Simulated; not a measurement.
EuTiO3:

```xyz
5
Lattice="3.9050 0.0000 0.0000 0.0000 3.9050 0.0000 0.0000 0.0000 3.9050" Properties=species:S:1:pos:R:3 pbc="T T T"
Eu    0.0000    0.0000    0.0000
Ti    1.9525    1.9525    1.9525
O     1.9525    0.0000    1.9525
O     0.0000    1.9525    1.9525
O     1.9525    1.9525    0.0000
```

Program: an electronic-structure code. Alike in all runs: task single point; level PBEsol; potentials or basis built-in PAW; cell as given; cutoff (eV) 420; smearing fermi-dirac 0.05 eV. Hardware: 2 threads of Arm Neoverse V2, on a shared host.

Order these runs on this cell by their wall time, lowest first.
A. spin off; k mesh 7 × 7 × 7
B. spin collinear, antiferromagnetic start; k mesh 7 × 7 × 7
C. spin non-collinear, random start; k mesh 5 × 5 × 5

A (1.4 s), B (4.5 s), C (21 s).

Caveats: a cell with one magnetic atom can't hold antiferromagnetic order, which such compounds often take (some runs); an odd number of electrons without spin polarisation forces a metal (some runs); a magnetic or distorted state may lie lower (some runs).
